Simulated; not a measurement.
# W2C: the cost of one run

Program: an electronic-structure code. Level of theory: DFT PBEsol, scalar-relativistic, plane waves, PAW. These are calculated values, not measurements.

## (1) Starting point

The structure is orthorhombic, space group Pbcn (No. 60). Conventional cell: a = 4.711 Å, b = 6.043 Å, c = 5.184 Å, α = 90.00°, β = 90.00°, γ = 90.00°. W (site symmetry 1) is surrounded by 3 C at 2.10 to 2.11 Å. Around C (site symmetry 2) lie 6 W at 2.10 to 2.11 Å.

As a file:

```
CELL_PARAMETERS angstrom
4.71118 0.00000 0.00000
0.00000 6.04305 0.00000
0.00000 0.00000 5.18437
ATOMIC_POSITIONS crystal
W 0.24427 0.12332 0.08089
W 0.74427 0.37668 0.91911
W 0.25573 0.37668 0.58089
W 0.75573 0.12332 0.41911
W 0.24427 0.87668 0.58089
W 0.74427 0.62332 0.41911
W 0.25573 0.62332 0.08089
W 0.75573 0.87668 0.91911
C 0.50000 0.12163 0.75000
C 0.00000 0.37837 0.25000
C 0.50000 0.87837 0.25000
C 0.00000 0.62163 0.75000
```

It goes back to an entry of the Materials Project, which need not be the stable form.

This cell was relaxed beforehand with the same method: volume 12.30 Å³/atom, gap on the mesh none (metal).

## (2) The bulk in the cell of the plane

The input, input.yaml:

```yaml
crystal:
  lattice:
    - [4.7111849085, 0.0, 0.0]
    - [0.0, 5.184367261, 0.0]
    - [0.0, 0.0, 6.043050787]
  atoms:
    - { symbol: W, position: [0.7557271496, 0.080885172, 0.1233189552] }
    - { symbol: W, position: [0.2557271496, 0.919114828, 0.3766810448] }
    - { symbol: W, position: [0.7442728504, 0.580885172, 0.3766810448] }
    - { symbol: W, position: [0.2442728504, 0.419114828, 0.1233189552] }
    - { symbol: W, position: [0.7557271496, 0.580885172, 0.8766810448] }
    - { symbol: W, position: [0.2557271496, 0.419114828, 0.6233189552] }
    - { symbol: W, position: [0.7442728504, 0.080885172, 0.6233189552] }
    - { symbol: W, position: [0.2442728504, 0.919114828, 0.8766810448] }
    - { symbol: C, position: [0.5, 0.75, 0.1216307101] }
    - { symbol: C, position: [0.0, 0.25, 0.3783692899] }
    - { symbol: C, position: [0.5, 0.25, 0.8783692899] }
    - { symbol: C, position: [0.0, 0.75, 0.6216307101] }
basis:
  ecutwfc: 420
kpoints:
  mp_grid: { grid: [8, 7, 6] }
hamiltonian:
  xc: pbesol
scf:
  occupations: { method: gaussian, width: 0.1 }
output:
  forces: true
  stress: true
  eigenvalues: true
```

Launch:

```bash
$ dft run input.yaml --threads 4 --pin off --max-ram 10240MiB --backend cpu --events-out ev --progress --plain --runs-dir out
```

Q: Estimate wall time and peak memory on 4 threads of Intel Xeon at 2.70GHz, shared host.

About 14 s, with a peak of 1 GiB.
